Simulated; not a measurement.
## One atom moved over a plane in HgPt

Method: DFT PBEsol, scalar-relativistic, plane waves, PAW. The runs took a 420 eV cutoff, a Γ-centred 16×16×12 mesh and Gaussian smearing (0.15 eV). Spin–orbit coupling is left out, which can shift energies with elements as heavy as these. No spin polarisation. Energies are free energies at this smearing, counted from the undisturbed cell; pressure is positive in compression.

Zero of the scan (as given, not relaxed at this level; it stands at 3.0 GPa, and it needn't be the usual structure):

```
CELL_PARAMETERS angstrom
2.97100 0.00000 0.00000
0.00000 2.97100 0.00000
0.00000 0.00000 3.82500
ATOMIC_POSITIONS crystal
Hg 0.00000 0.00000 0.00000
Pt 0.50000 0.50000 0.50000
```

Atom 1 (Hg) is moved by p along (0.707, 0.707, 0.000) and q along (0.000, 0.000, 1.000) (Å), all else fixed. Points are written (p, q).

Energy above the undisturbed cell in eV/cell (a dash: not computed):

```
 p \ q  -0.200  -0.100  0.000  0.100  0.200
-0.200    0.30    0.14   0.09   0.14   0.30
-0.100    0.22    0.07   0.02   0.07   0.22
 0.000    0.19    0.05   0.00   0.05   0.19
 0.100    0.22    0.07   0.02   0.07   0.22
 0.200    0.30    0.14   0.09   0.14   0.30
```

Pressure in GPa:

| p \ q | -0.200 | -0.100 | 0.000 | 0.100 | 0.200 |
| --- | --- | --- | --- | --- | --- |
| -0.200 | 9.8 | 6.4 | 5.2 | 6.4 | 9.8 |
| -0.100 | 7.9 | 4.7 | 3.6 | 4.7 | 7.9 |
| 0.000 | 7.3 | 4.1 | 3.0 | 4.1 | 7.3 |
| 0.100 | 7.9 | 4.7 | 3.6 | 4.7 | 7.9 |
| 0.200 | 9.8 | 6.4 | 5.2 | 6.4 | 9.8 |

Timing: 9 of the runs behind this (PBEsol single point; inputs of 2 atoms) took 23 s to 1.9 min of wall time each (median 68 s), on one thread of Arm Neoverse N1. Launch command: `dft run input.yaml --threads 1 --pin off --max-ram 2560MiB --backend cpu --events-out ev --progress --plain --runs-dir out`. The hosts were shared with other jobs. The program was a development build.
